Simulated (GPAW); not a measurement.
TiS2:

```
CELL_PARAMETERS angstrom
3.41200 0.00000 0.00000
-1.70600 2.95488 0.00000
0.00000 0.00000 5.69500
ATOMIC_POSITIONS crystal
Ti 0.00000 0.00000 0.00000
S 0.66667 0.33333 0.75000
S 0.33333 0.66667 0.25000
```

| Property | Result |
| --- | --- |
| Program | GPAW 26.7.0 |
| Task | relaxation of cell and atoms |
| Functional | BLYP |
| Dispersion | D3(BJ) |
| Potentials or basis | PAW data sets generated in the run's folder for this functional |
| Cutoff | 600 eV |
| Basis | pw |
| k mesh | 9 × 9 × 5 |
| Occupations | fermi-dirac, width 0.05 eV |
| Spin | no spin polarisation |

At the start: pressure -2.4 GPa; volume 19.14 Å³/atom.

Task: Where does the relaxation end?

Result: Over 11 steps the energy falls by 12.7 meV/atom and the volume is 17.79 Å³/atom (-7.1 %); space group P-3m1 (No. 164, to 0.05 Å).

The path:
```csv
step,energy change (eV),largest force (eV/Å),pressure (GPa),volume (Å³)
1,0.0000,0.0746,-2.37,57.42
2,-0.0030,0.1086,-2.06,57.19
3,-0.0161,0.3668,0.78,55.01
4,-0.0194,0.3455,1.02,54.59
5,-0.0297,0.0504,1.02,53.03
6,-0.0321,0.0227,0.42,53.26
7,-0.0343,0.0857,-0.18,53.48
8,-0.0363,0.1147,-0.53,53.59
9,-0.0386,0.1021,-0.64,53.59
10,-0.0382,0.0452,-0.34,53.47
11,-0.0382,0.0058,-0.06,53.36
```

Final structure:
```xyz
3
Lattice="3.3827 0.0000 0.0000 -1.6914 2.9295 0.0000 0.0000 0.0000 5.3846" Properties=species:S:1:pos:R:3 pbc="T T T"
Ti    0.0000    0.0000    0.0000
S     1.6914    0.9765    3.9618
S     0.0000    1.9530    1.4228
```

Caveat: the real-space grid changes only in steps as the cell moves; pairwise dispersion overbinds metals, which lowers pressure and volume.

Time and hardware: the BLYP+D3(BJ) cell relaxation behind this (3 atoms in its input) took 4 min on one thread of Arm Neoverse V2. The host was shared, so the time is rough.
